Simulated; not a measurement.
A run of the program is set up as follows.

input.yaml

```yaml
crystal:
  lattice:
    - [1.500843248, 0.8665122532, 5.76671378]
    - [-1.500843248, 0.8665122532, 5.76671378]
    - [0.0, -1.7330245065, 5.76671378]
  atoms:
    - { symbol: Al, position: [0.30673961, 0.30673961, 0.30673961] }
    - { symbol: Al, position: [0.80706128, 0.80706128, 0.80706128] }
    - { symbol: O, position: [0.19349481, 0.19349481, 0.19349481] }
    - { symbol: O, position: [0.41787587, 0.41787587, 0.41787587] }
    - { symbol: O, position: [0.97182741, 0.97182741, 0.97182741] }
hamiltonian:
  xc: lda
  pseudopotentials: { kind: paw }
kpoints:
  mp_grid: { grid: [10, 10, 10] }
  band_path:
    path:
      - [[0.0, 0.0, 0.0], [0.5, 0.0, 0.0], [0.5, 0.1817189146, -0.1817189146]]
      - [[0.8182810854, 0.5, 0.1817189146], [0.5, 0.5, 0.5], [0.0, 0.0, 0.0], [0.3408594573, 0.0, -0.3408594573]]
      - [[0.6591405427, 0.3408594573, 0.0], [0.5, 0.5, 0.0], [0.6591405427, 0.6591405427, 0.1817189146], [0.5, 0.5, 0.5]]
      - [[0.5, 0.0, 0.0], [0.8182810854, 0.3408594573, 0.3408594573]]
    npoints: 14
scf:
  occupations: { method: fermi_dirac, width: 0.05 }
  n_extra_bands: 12
output:
  forces: true
  stress: true
  eigenvalues: true
  fatbands: true
  write_density: true
  write_potential: true
  elf: true
  volumetric_format: npy
```

Potentials or basis: built-in PAW.

Command:

```console
$ dft run input.yaml --threads 2 --pin off --max-ram 5632MiB --backend cpu --events-out ev --progress --plain --runs-dir out
```

Question: What does it give for the pressure?

Answer: -3.9 GPa.

Question: Predict the largest force.

Answer: 0.019 eV/Å.

Question: Estimate the band gap on the k mesh.

Answer: 4.22 eV, direct.

Question: Predict the band gap along the path.

Answer: 4.22 eV, direct.

Forces on the atoms (eV/Å):
```
Al   0.000  0.000  0.007
Al   0.000  0.000 -0.019
O    0.000  0.000 -0.003
O    0.000  0.000  0.014
O    0.000  0.000  0.000
```

Caveat: the pressure holds a Pulay correction of +1.1 GPa for the finite cutoff; the PAW data sets come from PBE, with cores solved anew for the run's functional, which leaves a small shift of forces and pressure. Expect the measured gap to be larger: semilocal functionals such as LDA lack the derivative discontinuity.
